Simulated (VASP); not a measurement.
# SrCd under changes of volume

One of the cells (32.713 Å³/atom); the others are scaled copies at fixed shape and fractional positions:

```xyz
2
Lattice="4.0295 0.0000 0.0000 0.0000 4.0295 0.0000 0.0000 0.0000 4.0295" Properties=species:S:1:pos:R:3 pbc="T T T"
Cd    0.0000    0.0000    0.0000
Sr    2.0148    2.0148    2.0148
```

```yaml
Program: VASP 6.6.1
Functional: PBE
Potentials_or_basis: VASP PAW PBE potentials, release 64 (Cd, Sr_sv)
Cutoff: 520 eV
k_mesh: 7 × 7 × 7
Occupations: fermi-dirac, width 0.05 eV
Spin: no spin polarisation
```

| volume (Å³/atom) | energy over the lowest point (meV/atom) | pressure (GPa) |
| --- | --- | --- |
| 30.148 | 42.61 | 3.9 |
| 30.789 | 28.65 | 3.1 |
| 31.431 | ? | ? |
| 32.713 | 4.29 | 1.1 |
| 33.355 | 1.11 | 0.5 |
| 33.996 | 0.00 | 0.0 |

Question: What does the run at 31.431 Å³/atom give?

Answer: Energy over the lowest point 17.80 meV/atom; pressure 2.3 GPa.

Worked out: A Birch-Murnaghan fit of order 3 (a polynomial in V^(-2/3)) to the other rows has its minimum at 34.04 Å³/atom, just outside them, with B0 = V·E''(V) = 25 GPa and B' = 4.3. It gives 17.79 meV/atom at 31.431 Å³/atom, against the run's 17.80, and -dE/dV = 2.3 GPa, against 2.3.

Energies are extrapolated to zero smearing.

Run times: 6 timed runs behind this (PBE equation of state; inputs of 2 atoms) needed 17 to 19 s of wall time each (median 18 s), on one MPI rank of Intel Xeon Platinum 8488C (Sapphire Rapids). Launch command: `mpirun -np 1 vasp_std > vasp.out`. The hosts were shared, so the times are rough.
